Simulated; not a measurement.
The geometry is COD entry 1011313, unchecked; take it as a test cell. The listed cell was then made from it by scaling, straining or moving an atom.

RbCl: DFT, PBE, PAW with the program's default frozen-core files, scalar-relativistic. What sets it apart from a plain run of this crystal: x and y strained by +1 %, z held.

```yaml
crystal:
  lattice:
    - [3.77942, 0.0, 0.0]
    - [0.0, 3.77942, 0.0]
    - [0.0, 0.0, 3.742]
  atoms:
    - { symbol: Rb, position: [0.0, 0.0, 0.0] }
    - { symbol: Cl, position: [0.5, 0.5, 0.5] }
kpoints:
  mp_grid: { grid: [7, 7, 7] }
scf:
  occupations: { method: fermi_dirac, width: 0.02 }
hamiltonian:
  xc: pbe
  pseudopotentials: { kind: paw }
output:
  forces: true
  stress: true
  eigenvalues: true
  efg: { contact_densities: true }
```

Output:

```
Rb: output.efg is read without spin–orbit coupling, which moves field gradients at and beside such atoms by some per cent and up to a factor of two; PAW files take it under magnetization.noncollinear and magnetization.spin_orbit
Engine: dft
Pseudopotentials: kind: paw
Pseudopotential: Rb, paw, valence charge 9, recommended cutoff 420 eV (normal)
Pseudopotential: Cl, paw, valence charge 7, recommended cutoff 420 eV (normal)
Functional definition: PBE
  parameter kappa = 0.804
  parameter beta = 0.06672455060314922
  exchange = pbe_x(kappa = kappa, mu = beta*pi^2/3)
  correlation = pbe_c(beta = beta)
Crystal: 2 atoms, lattice volume = 53.451 Å³
Basis set: ecut = 420 eV, 1021 PW (Γ), exchange–correlation on 54×54×54 points (8 copies of the dense FFT grid, shifted against one another)
Bands: 12, of which v1, the nominal top of the filled ones, is band 8 counted from 1 (7 counted from 0)
Symmetry: 16 space group operations
Space group: P4/mmm (ITA 123), of the structure as read, at distance tolerance 3.8e-5 Å
k-points: 40 of 343
Non-local potential: Rb, projectors of the file, l = 0: 3, l = 1: 2, l = 2: 2
Non-local potential: Cl, projectors of the file, l = 0: 2, l = 1: 2, l = 2: 2
PAW form: soft (Blöchl's): semilocal exchange-correlation on the pseudo side does not see the compensation charge
PAW one-centre angular grid: Rb, 110 points (default); XC on 64 Gauss nodes
PAW one-centre angular grid: Cl, 110 points (default); XC on 64 Gauss nodes
Initial density: superposition of atomic densities (neutral atoms: chi_scale 0, normalization atom), corrected by the library's trained network
Initial wavefunctions: pseudopotential atomic-orbital guess
Functional: x = pbe(κ = 0.804, μ = 0.2195149727645171), c = pbe(β = 0.06672455060314922)
SCF iter   1: F=—  HF=-4350.511885 eV  |F-HF|=—  |Δ(HF+E_count)|=         —  Δρ=3.73e-4  dr2=8.77e-5  ethr=1.77e-3  ⟨swp⟩=8.7  Hψ=3521  notcnv=0
preconditioner: auto → none  [insulator: Δε(μ)=5.626 eV  Ē_g=14.292 eV  σ=0.020 eV  W_gap=1.00  n_scr=6 (ndim 8)  ℏωp=19.0 eV  f_vac=0.000  D(μ)=0.00/eV (n_scr^D=0)  ε∞_Penn≈2.8]
SCF iter   2: F=—  HF=-4350.512056 eV  |F-HF|=—  |Δ(HF+E_count)|=   1.71e-4  Δρ=1.40e-4  dr2=7.32e-6  ethr=5.48e-7  ⟨swp⟩=3.4  Hψ=1462  notcnv=0
SCF iter   3: F=—  HF=-4350.512055 eV  |F-HF|=—  |Δ(HF+E_count)|=   1.86e-6  Δρ=6.73e-5  dr2=1.24e-6  ethr=4.58e-8  ⟨swp⟩=3.0  Hψ=800  notcnv=0
SCF iter   4: F=—  HF=-4350.512056 eV  |F-HF|=—  |Δ(HF+E_count)|=   1.42e-6  Δρ=2.39e-5  dr2=2.14e-7  ethr=7.76e-9  ⟨swp⟩=2.1  Hψ=745  notcnv=0
iter 5 did not close the SCF: its close was put off for the readings that it lacked (scf_convergence_deferred on its scf_iter line)
SCF iter   5: F=-4350.512056 eV  HF=-4350.512056 eV  |F-HF|=7.34e-9  |Δ(HF+E_count)|=   2.78e-7  Δρ=4.89e-6  dr2=1.10e-8  ethr=1.34e-9  ⟨swp⟩=2.0  Hψ=800  notcnv=0
SCF iter   6: F=-4350.512056 eV  HF=-4350.512056 eV  |F-HF|=5.64e-11  |Δ(HF+E_count)|=   1.07e-8  Δρ=5.43e-7  dr2=1.39e-10  ethr=6.89e-11  ⟨swp⟩=2.0  Hψ=1715  notcnv=0
SCF 1 converged in 6 iterations: F = -4350.512056 eV  dr2 = 1.39e-10
  greatest PAW one-centre occupation: 0.973 electrons in one spin orbital (limit 2), on the Rb atom at site 0 (counted from 0), in its partial waves of l = 0
SCF converged after 6 iterations
Free energy (F): -4350.512056 eV
Harris-Foulkes:  -4350.512056 eV  (|F-HF|=5.64e-11)
Internal energy: -4350.512056 eV  (E = F + TS)
E sigma→0 (E₀):  -4350.512056 eV
Fermi energy:    6.615151 eV
--- Per-component energies (eV) ---
  E_band       = -67.979470
  E_kinetic    = 357.008187
  E_local      = -656.926076  (includes V_loc(G=0)·N_el)
  E_nonlocal   = 201.855797
  E_hartree    = 162.870432
  E_xc         = -239.802557
  E_vxc        = -261.728628  (∫ρ·V_xc dr)
  E_paw        = -3277.397534  (= ΣΔE_a)
  E_vpaw       = -33.929863  (= ΣTr[D̂ρ^β])
  E_aug_tail   = 0.000089  (compensation charges beyond the density's cutoff)
  E_ewald      = -898.120395
  E_smearing   = -0.000000  (= −TS)
  E_closure    = -0.000000  (closes the sum)
  Σ components = -4350.512056   (vs F -4350.512056, Δ=0.00e0)
--- Forces (eV/Å), atoms counted from 1 ---
  atom   1  Rb    -0.00000000    -0.00000000     0.00000000
  atom   2  Cl     0.00000000    -0.00000000     0.00000000
  max |Σ_I F_I| component: 4.44e-30 eV/Å
--- Stress (GPa, compression-positive) ---
        4.553367       0.000000       0.000000
        0.000000       4.553367       0.000000
        0.000000       0.000000       4.956280
  P = ⅓ Tr σ = 4.6877 GPa (46.877 kbar)
--- PAW observables at the nuclei: V_zz in 10²¹ V/m², potentials from the cell's mean, atoms counted from 1 ---
  atom   1  Rb V_zz =    +0.331547   η = 0.0000   by run symmetry: allowed
            electrostatic potential = -5305.838660 V   contact ρ = 361971.249331 e/Å³
  atom   2  Cl V_zz =    -0.219686   η = 0.0000   by run symmetry: allowed
            electrostatic potential = -1776.439680 V   contact ρ = 24093.341669 e/Å³
--- Band table (eV; the first three rows and the last of 40) ---
  k-point 0: bands = ["-20.5671", "-8.8223", "-4.4336", "-4.4336", "-4.4109", "3.6967", "3.6967", "3.7457", "9.4128", "9.8627", "9.9079", "15.0862"]
  k-point 1: bands = ["-20.5546", "-8.8327", "-4.4755", "-4.4116", "-4.4116", "3.3226", "3.6617", "3.6617", "9.9648", "10.0497", "10.4860", "15.0455"]
  k-point 2: bands = ["-20.5265", "-8.8618", "-4.5983", "-4.3616", "-4.3616", "2.5445", "3.5800", "3.5800", "10.5863", "11.2269", "11.8139", "14.8813"]
  k-point 39: bands = ["-20.4056", "-8.4238", "-4.8909", "-4.8566", "-4.8478", "2.3183", "2.3289", "2.4298", "13.0525", "13.6099", "13.6444", "14.3971"]
```

Time and hardware: the run behind this (2 atoms in its input) took 3.2 s (wall time) on one thread (processor not recorded). The program was a development build.
